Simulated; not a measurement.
# TiCo₃: from a guess to a relaxed structure

Level of theory: DFT PBE, scalar-relativistic, plane waves, PAW. Cutoff 420 eV, Gaussian smearing, Γ-centred meshes. Cell and atoms relax first on a coarse mesh and then on a finer one. In between, the cell is made exact in the group found at 0.06 Å. In metals the finer mesh still leaves noise of several meV/atom or more. The steps can't lower the symmetry of their start. Collinear spin, starting moments Co 3.0 (×3) μB.

A trial structure of TiCo₃ was built thus: random cell by space group and Wyckoff sites (P4/mmm, No. 123). Its size is a rough estimate.

```
Ti Co
1.0
     3.57773    0.00000    0.00000
     0.00000    3.57773    0.00000
     0.00000    0.00000    4.29463
Ti Co
1 3
Cartesian
  0.0000 0.0000 2.1473
  1.7889 1.7889 3.2752
  1.7889 1.7889 1.0195
  0.0000 0.0000 0.0000
```

Energies over the elements count from the elements' standard structures at the same level, with no fitted energy shifts.

Q: Describe the relaxed structure.

A: The symmetry stays P4/mmm (No. 123). The volume per atom shrinks by 11.9 %, from 13.7 to 12.1 Å³. The shortest distance goes from 2.04 Å (Co–Co) to 2.48 Å (Co–Co). The ratio c/a of the conventional cell changes by a factor of 1.46. The energy falls by about 0.67 eV/atom (the start's value is from the coarse mesh). Conventional cell: a = 3.020 Å, c = 5.308 Å. Ti is surrounded by 10 Co at 2.55–2.65 Å and 4 Ti at 3.02 Å; Co on a site of symmetry 4mm has 5 Co at 2.48–2.50 Å, 4 Ti at 2.55 Å, 1 Co at 2.80 Å and 4 Co at 3.02 Å; Co on a site of symmetry 4/mmm has 8 Co at 2.48 Å, 2 Ti at 2.65 Å and 4 Co at 3.02 Å.

Space group P4/mmm (No. 123). a = 3.020 Å, b = 3.020 Å, c = 5.308 Å, α = 90.00°, β = 90.00°, γ = 90.00°
```json
{"atom": "Ti", "site": "1b", "symmetry": "4/mmm", "x": "0.0000", "y": "0.0000", "z": "0.5000"}
{"atom": "Co", "site": "2h", "symmetry": "4mm", "x": "0.5000", "y": "0.5000", "z": "0.7641"}
{"atom": "Co", "site": "1a", "symmetry": "4/mmm", "x": "0.0000", "y": "0.0000", "z": "0.0000"}
```

Q: Give its energy and gap.

A: The formation energy is −0.13 eV/atom and the gap on the 16×16×10 mesh of the 4-atom cell is 0 eV (a metal). The net moment per atom is 0.88 μB and the moment by site is Ti -0.3; Co 1.2 (×2), 1.7 μB.

The last run used collinear spin and Gaussian smearing of 0.10 eV. The magnetic state reached may not be the lowest. Symmetry constrained the relaxation, so the result can be a saddle point. Another cell of TiCo3 relaxed alike, in Pm-3m (a cell as deposited in COD), lies 126 meV/atom lower, so this cell isn't the stable form at this level. Site moments count only spheres around the atoms; the net moment includes the space between them.

Wall times with 4 atoms in the input, where recorded: PBE single point, 11 s; PBE cell relaxation (3 runs), 94 s to 4.5 min each. They ran on one thread of Intel Xeon Platinum 8488C (Sapphire Rapids). Launch command: `dft run input.yaml --threads 1 --pin off --max-ram 2560MiB --backend cpu --events-out ev --progress --plain --runs-dir out`. Each time covers all that its run computed. The hosts were shared, so the times are rough. The program was a development build.
